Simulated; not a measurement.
# A run on TaO2 that went wrong

Someone meant to compute TaO2 with r2SCAN, plane waves and PAW and wrote this input.

```yaml
crystal:
  lattice:
    - [5.007146, 0.0, 0.0]
    - [0.0, 5.007146, 0.0]
    - [0.0, 0.0, 2.876101]
  atoms:
    - { symbol: Ta, position: [-0.0555559972, -0.0127702946, 0.4895494508] }
    - { symbol: Ta, position: [0.470434277, 0.501555515, -0.0378211749] }
    - { symbol: O, position: [0.7195498167, 0.2968067648, 0.5352415079] }
    - { symbol: O, position: [0.2650179288, 0.7426039422, 0.5159359668] }
    - { symbol: O, position: [0.1711011125, 0.2054160076, 0.0630386785] }
    - { symbol: O, position: [0.7626687609, 0.7598981893, 0.0023213489] }
basis:
  ecutwfc: 500
kpoints:
  mp_grid: { grid: [4, 4, 8] }
hamiltonian:
  xc: r2scan
scf:
  occupations: { method: gaussian, width: 0.1 }
output:
  forces: true
  stress: true
  eigenvalues: true
relax:
  adjacent_minimum: "off"
  f_tol: 0.005
  max_steps: 2
  cell: { stress_tol: 0.05 }
```

Command:

```bash
dft run input.yaml --threads 1 --pin off --max-ram 2560MiB --backend cpu --events-out ev --progress --plain --runs-dir out
```

From the log (HF is the Harris–Foulkes energy, dr2 the density residual in eV):

```text
Symmetry: 1 space group operations
Space group: P1 (ITA 1), of the structure as read, at distance tolerance 4.2e-5 Å
k-points: 68 of 128 (time reversal used)
PAW frozen core: Ta, regenerated for the run's functional (the file was generated under x = pbe(κ = 0.804, μ = 0.2195), c = pbe(β = 0.0667))
PAW frozen core: O, regenerated for the run's functional (the file was generated under x = pbe(κ = 0.804, μ = 0.2195), c = pbe(β = 0.0667))
Initial density: superposition of atomic densities, corrected by the library's trained network
SCF iter   1: HF=-22168.531976 eV  Δρ=1.43e-2  dr2=1.58e-1  dr2_τ=3.60e-1
SCF iter   2: HF=-22168.633920 eV  Δρ=8.07e-3  dr2=2.94e-2  dr2_τ=9.03e-3
SCF iter   3: HF=-22168.630198 eV  Δρ=3.72e-3  dr2=1.02e-2  dr2_τ=7.77e-4
SCF iter   4: HF=-22168.628526 eV  Δρ=1.38e-3  dr2=1.82e-3  dr2_τ=6.21e-5
   ...
SCF 1 converged in 9 iterations: F = -22168.628251 eV  dr2 = 8.80e-9
relax step   1: F+E_penalty+E_count = -22168.62825116 eV  Δ(F+E_penalty+E_count) = +0.000e0 eV  max|allowed force component| = 2.579e0 eV/Å  Δτ_max = 0.0000 Å  P = -4.669 GPa  Ω = 72.108 Å³  (9 SCF iters, dr2 threshold 1.00e-7 eV, accepted)
Crystal: 6 atoms, lattice volume = 70.424 Å³
Basis set: ecut = 500 eV, 1797 PW (Γ), exchange–correlation on 160×160×96 points (64 copies of the dense FFT grid, shifted against one another)
Initial density: handed on by an earlier stage of this run
SCF iter   9: HF=-22169.267571 eV  Δρ=4.31e-6  dr2=1.35e-8  dr2_τ=2.22e-9
SCF iter  10: HF=-22169.267571 eV  Δρ=1.02e-6  dr2=4.10e-10  dr2_τ=1.13e-10
SCF iter  11: F=-22169.267571 eV  HF=-22169.267571 eV  Δρ=2.37e-7  dr2=2.83e-11  dr2_τ=4.58e-12
SCF 2 converged in 11 iterations: F = -22169.267571 eV  dr2 = 2.83e-11
relax step   2: F+E_penalty+E_count = -22169.26757115 eV  Δ(F+E_penalty+E_count) = -6.393e-1 eV  max|allowed force component| = 6.935e-1 eV/Å  Δτ_max = 0.1910 Å  P = +0.505 GPa  Ω = 70.424 Å³  energy of the carried Pulay correction = +9.588e-4 eV  (11 SCF iters, accepted)
Step failed. What follows is not a result of the run: it is the report of the last solve that finished, which converged after 11 SCF iterations.
Free energy (F): -22169.267571 eV
E sigma→0 (E₀):  -22169.258910 eV
Entropy (-TS):   -0.017322 eV (-2.887 meV/atom)
Fermi energy:    14.002848 eV
--- Forces (eV/Å), atoms counted from 1 ---
  atom   1  Ta    -0.10759543    -0.49515455     0.36854958
  atom   2  Ta     0.69345144    -0.10812314     0.61694474
  atom   3  O     -0.23940966     0.39545288    -0.38657137
  atom   4  O     -0.43468932    -0.25593188    -0.37113473
  atom   5  O     -0.38513397     0.11755295    -0.34761322
  atom   6  O      0.47336947     0.34620682     0.11982304
--- Stress (GPa, compression-positive) ---
        3.359020       2.807429      -1.425714
        2.807423       1.365353      -1.052157
       -1.425706      -1.052158      -3.487198
  P = ⅓ Tr σ = 0.4124 GPa (4.124 kbar)
```

**Question.** Why did this happen?

**Answer.** The fault is a relaxation cut at too few steps. Forces or stress still stood over their tolerances at the last step allowed. The cure is more steps.

The change to the input:

```diff
 relax:
-  max_steps: 2
+  max_steps: 100
```

The mended run converges, with a largest force of 0.002 eV/Å, no gap.

The mended run took 3.4 min on 1 thread of Oxide Virtual Turin-like Processor (Zen 5), on a shared host, peak memory 0.62 GiB.